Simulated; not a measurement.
**In: the effect of functional**

Crystal: In.

```
CELL_PARAMETERS angstrom
-1.59229 1.59229 2.42320
1.59229 -1.59229 2.42320
1.59229 1.59229 -2.42320
ATOMIC_POSITIONS crystal
In 0.00000 0.00000 0.00000
```

The cell isn't the ideal one: volume scaled by 0.94.

Alike in all runs:

| Quantity | Value |
| --- | --- |
| Program | unnamed code |
| Task | single point |
| Potentials or basis | all-electron LAPW, scalar-relativistic |
| Basis error allowed | 0.001 eV/atom |
| k mesh | 11 × 11 × 11 |
| Occupations | fermi-dirac, width 0.05 eV |
| Spin | no spin polarisation |

Q: One run gave: pressure 2.0 GPa. Which functional did it use?
A. PBEsol
B. LDA
C. r2SCAN

A: A.

```tsv
functional	cutoff	pressure (GPa)
LDA	189 eV (chosen from the basis error)	0.1
PBEsol	189 eV (chosen from the basis error)	2.0
r2SCAN	188 eV (chosen from the basis error)	3.4
```

Wall time of the runs: LDA single point, 5.9 s; PBEsol single point, 6.7 s; r2SCAN single point, 8 s. They ran on one thread of Intel Xeon Platinum 8488C (Sapphire Rapids). This isn't a like-for-like benchmark. The hosts were shared, so the times are rough. The program was a development build.
